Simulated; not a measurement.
**Strain response of CaGaSi**

Level of theory: DFT PBE, scalar-relativistic, plane waves, PAW. Settings: 420 eV cutoff, 12×12×10 k-mesh, Gaussian smearing of 0.10 eV, no spin polarisation.

Reference structure (relaxed):

```
Ca Ga Si
1.0
     4.14927    0.00000    0.00000
    -2.07463    3.59337    0.00000
     0.00000    0.00000    4.36476
Ca Ga Si
1 1 1
Direct
  0.66667 0.33333 0.00000
  0.00000 0.00000 0.50000
  0.33333 0.66667 0.50000
```

Deformation: biaxial strain in the a-b plane, with the length and tilt of c and the atoms relaxed, all within the symmetry that the strain leaves. Energies are extrapolated to zero smearing. Stress is positive in compression, on the Cartesian axes of the cell above.

Strains computed: -4.5, -3.0, -1.5, +1.5, +3.0, +4.5 %.

(1) At which strain does the energy stand 43.6 meV/atom over the relaxed crystal with σxx = -6.49, σyy = -6.49, σzz = 0.03 GPa?

Results:

(1) +4.5 %.

Wall times with 3 atoms in the input, where recorded: PBE single point, 9.4 s; PBE cell relaxation (6 runs), 27 to 35 s each. They ran on one thread (processor not recorded). The times give a sense of scale, and aren't a controlled comparison. The program was a development build.
